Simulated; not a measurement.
Geometry optimisation: input, command and trajectory.

```yaml
crystal:
  lattice:
    - [-4.5267161061, 4.5267161061, 0.0]
    - [0.0, 4.5267161061, -4.5267161061]
    - [-4.5267161061, 0.0, -4.5267161061]
  atoms:
    - { symbol: Al, position: [0.0, 0.0, 0.0] }
    - { symbol: Al, position: [0.5, 0.5, 0.5] }
    - { symbol: Ga, position: [0.5, 0.0, 0.0] }
    - { symbol: Ga, position: [0.0, 0.5, 0.5] }
    - { symbol: Ga, position: [0.0, 0.0, 0.5] }
    - { symbol: In, position: [0.5, 0.5, 0.0] }
    - { symbol: Ga, position: [0.0, 0.5, 0.0] }
    - { symbol: Ga, position: [0.5, 0.0, 0.5] }
    - { symbol: "N", position: [0.6210228127, 0.1369315618, 0.6210228127] }
    - { symbol: "N", position: [0.1210228127, 0.6369315618, 0.1210228127] }
    - { symbol: "N", position: [0.6210228127, 0.6210228127, 0.6210228127] }
    - { symbol: "N", position: [0.1210228127, 0.1210228127, 0.1210228127] }
    - { symbol: "N", position: [0.1369315618, 0.6210228127, 0.6210228127] }
    - { symbol: "N", position: [0.6369315618, 0.1210228127, 0.1210228127] }
    - { symbol: "N", position: [0.6210228127, 0.6210228127, 0.1369315618] }
    - { symbol: "N", position: [0.1210228127, 0.1210228127, 0.6369315618] }
basis:
  ecutwfc: 500
kpoints:
  mp_grid: { grid: [6, 6, 6] }
hamiltonian:
  xc: r2scan
scf:
  occupations: { method: gaussian, width: 0.02 }
output:
  forces: true
  stress: true
  eigenvalues: true
relax:
  adjacent_minimum: "off"
  f_tol: 0.015
  max_steps: 60
  cell: { stress_tol: 0.15 }
```

```bash
dft run input.yaml --threads 2 --pin off --max-ram 5120MiB --backend cpu --events-out ev --progress --plain --runs-dir out
```

Level of theory: DFT r2SCAN, scalar-relativistic, plane waves, PAW.

Of 6 frames 5 are shown, positions in Å and forces in eV/Å; the SCF threshold varies from step to step. Steps run on the plane waves of an earlier cell, with a Pulay correction in the pressure. The basis is chosen afresh for the last frame, the zero of the energies, and at times for earlier ones too; energy and pressure step there, also at an unchanged geometry.

```xyz
16
Lattice="-4.5267 4.5267 0.0000 0.0000 4.5267 -4.5267 -4.5267 0.0000 -4.5267" Properties=species:S:1:pos:R:3:forces:R:3 pbc="T T T" step=1 free_energy_over_end_meV_per_atom=44.32 pressure_GPa=2.09
Al    0.0000    0.0000    0.0000    0.0000   -0.4041    0.0000
Al   -4.5267    4.5267   -4.5267    0.0000    0.4041    0.0000
Ga   -2.2634    2.2634    0.0000   -0.3434    0.0000    0.0000
Ga   -2.2634    2.2634   -4.5267    0.3434    0.0000    0.0000
Ga   -2.2634    0.0000   -2.2634    0.0000    0.0000    0.0000
In   -2.2634    4.5267   -2.2634    0.0000    0.0000    0.0000
Ga    0.0000    2.2634   -2.2634    0.0000    0.0000   -0.3434
Ga   -4.5267    2.2634   -2.2634    0.0000    0.0000    0.3434
N    -5.6224    3.4310   -3.4310   -0.2836   -0.2898    0.2836
N    -1.0957    3.4310   -3.4310    1.7653   -2.1663   -1.7653
N    -5.6224    5.6224   -5.6224    1.7653    2.1663    1.7653
N    -1.0957    1.0957   -1.0957   -0.2836    0.2898   -0.2836
N    -3.4310    3.4310   -5.6224    0.2836   -0.2898   -0.2836
N    -3.4310    3.4310   -1.0957   -1.7653   -2.1663    1.7653
N    -3.4310    5.6224   -3.4310   -1.7653    2.1663   -1.7653
N    -3.4310    1.0957   -3.4310    0.2836    0.2898    0.2836
16
Lattice="-4.5460 4.5216 0.0000 0.0000 4.5216 -4.5460 -4.5460 0.0000 -4.5460" Properties=species:S:1:pos:R:3:forces:R:3 pbc="T T T" step=2 free_energy_over_end_meV_per_atom=2.35 pressure_GPa=-0.92
Al    0.0000    0.0030    0.0000    0.0000   -0.4327    0.0000
Al   -4.5460    4.5186   -4.5460    0.0000    0.4327    0.0000
Ga   -2.2684    2.2608    0.0000   -0.3695    0.0000    0.0000
Ga   -2.2775    2.2608   -4.5460    0.3695    0.0000    0.0000
Ga   -2.2730    0.0000   -2.2730    0.0000    0.0000    0.0000
In   -2.2730    4.5216   -2.2730    0.0000    0.0000    0.0000
Ga    0.0000    2.2608   -2.2684    0.0000    0.0000   -0.3695
Ga   -4.5460    2.2608   -2.2775    0.0000    0.0000    0.3695
N    -5.6532    3.4228   -3.4388   -0.0989   -0.1653    0.0989
N    -1.0530    3.3641   -3.4930    0.1895   -0.3520   -0.1895
N    -5.5990    5.6791   -5.5990    0.1895    0.3520    0.1895
N    -1.1072    1.0988   -1.1072   -0.0989    0.1653   -0.0989
N    -3.4388    3.4228   -5.6532    0.0989   -0.1653   -0.0989
N    -3.4930    3.3641   -1.0530   -0.1895   -0.3520    0.1895
N    -3.4930    5.6791   -3.4930   -0.1895    0.3520   -0.1895
N    -3.4388    1.0988   -3.4388    0.0989    0.1653    0.0989
16
Lattice="-4.5330 4.5269 0.0000 0.0000 4.5269 -4.5330 -4.5330 0.0000 -4.5330" Properties=species:S:1:pos:R:3:forces:R:3 pbc="T T T" step=3 free_energy_over_end_meV_per_atom=0.09 pressure_GPa=-0.10
Al    0.0000   -0.0050    0.0000    0.0000   -0.1205    0.0000
Al   -4.5330    4.5319   -4.5330    0.0000    0.1205    0.0000
Ga   -2.2735    2.2635    0.0000   -0.0333    0.0000    0.0000
Ga   -2.2596    2.2635   -4.5330    0.0333    0.0000    0.0000
Ga   -2.2665    0.0000   -2.2665    0.0000    0.0000    0.0000
In   -2.2665    4.5269   -2.2665    0.0000    0.0000    0.0000
Ga    0.0000    2.2635   -2.2735    0.0000    0.0000   -0.0333
Ga   -4.5330    2.2635   -2.2596    0.0000    0.0000    0.0333
N    -5.6394    3.4203   -3.4267   -0.0435   -0.0381    0.0435
N    -1.0439    3.3558   -3.4891    0.0287   -0.0144   -0.0287
N    -5.5770    5.6981   -5.5770    0.0287    0.0144    0.0287
N    -1.1064    1.1067   -1.1064   -0.0435    0.0381   -0.0435
N    -3.4267    3.4203   -5.6394    0.0435   -0.0381   -0.0435
N    -3.4891    3.3558   -1.0439   -0.0287   -0.0144    0.0287
N    -3.4891    5.6981   -3.4891   -0.0287    0.0144   -0.0287
N    -3.4267    1.1067   -3.4267    0.0435    0.0381    0.0435
16
Lattice="-4.5311 4.5283 0.0000 0.0000 4.5283 -4.5311 -4.5311 0.0000 -4.5311" Properties=species:S:1:pos:R:3:forces:R:3 pbc="T T T" step=4 free_energy_over_end_meV_per_atom=0.02 pressure_GPa=0.01
Al    0.0000   -0.0071    0.0000    0.0000   -0.0380    0.0000
Al   -4.5311    4.5354   -4.5311    0.0000    0.0380    0.0000
Ga   -2.2742    2.2642    0.0000    0.0135    0.0000    0.0000
Ga   -2.2569    2.2642   -4.5311   -0.0135    0.0000    0.0000
Ga   -2.2655    0.0000   -2.2655    0.0000    0.0000    0.0000
In   -2.2655    4.5283   -2.2655    0.0000    0.0000    0.0000
Ga    0.0000    2.2642   -2.2742    0.0000    0.0000    0.0135
Ga   -4.5311    2.2642   -2.2569    0.0000    0.0000   -0.0135
N    -5.6384    3.4200   -3.4238   -0.0117   -0.0145    0.0117
N    -1.0426    3.3559   -3.4885    0.0060    0.0180   -0.0060
N    -5.5737    5.7008   -5.5737    0.0060   -0.0180    0.0060
N    -1.1073    1.1083   -1.1073   -0.0117    0.0145   -0.0117
N    -3.4238    3.4200   -5.6384    0.0117   -0.0145   -0.0117
N    -3.4885    3.3559   -1.0426   -0.0060    0.0180    0.0060
N    -3.4885    5.7008   -3.4885   -0.0060   -0.0180   -0.0060
N    -3.4238    1.1083   -3.4238    0.0117    0.0145    0.0117
16
Lattice="-4.5314 4.5279 0.0000 0.0000 4.5279 -4.5314 -4.5314 0.0000 -4.5314" Properties=species:S:1:pos:R:3:forces:R:3 pbc="T T T" step=6 free_energy_over_end_meV_per_atom=0.00 pressure_GPa=0.00
Al    0.0000   -0.0071    0.0000    0.0000   -0.0070    0.0000
Al   -4.5314    4.5350   -4.5314    0.0000    0.0070    0.0000
Ga   -2.2746    2.2639    0.0000    0.0046    0.0000    0.0000
Ga   -2.2569    2.2639   -4.5314   -0.0046    0.0000    0.0000
Ga   -2.2657    0.0000   -2.2657    0.0000    0.0000    0.0000
In   -2.2657    4.5279   -2.2657    0.0000    0.0000    0.0000
Ga    0.0000    2.2639   -2.2746    0.0000    0.0000    0.0046
Ga   -4.5314    2.2639   -2.2569    0.0000    0.0000   -0.0046
N    -5.6397    3.4185   -3.4232    0.0026    0.0001   -0.0026
N    -1.0422    3.3567   -3.4892    0.0006    0.0013   -0.0006
N    -5.5737    5.6991   -5.5737    0.0006   -0.0013    0.0006
N    -1.1083    1.1093   -1.1083    0.0026   -0.0001    0.0026
N    -3.4232    3.4185   -5.6397   -0.0026    0.0001    0.0026
N    -3.4892    3.3567   -1.0422   -0.0006    0.0013    0.0006
N    -3.4892    5.6991   -3.4892   -0.0006   -0.0013   -0.0006
N    -3.4232    1.1093   -3.4232   -0.0026   -0.0001   -0.0026
```

It took 4.8 min on 2 threads of Arm Neoverse V1, with other jobs on the host, peak memory 1.2 GiB.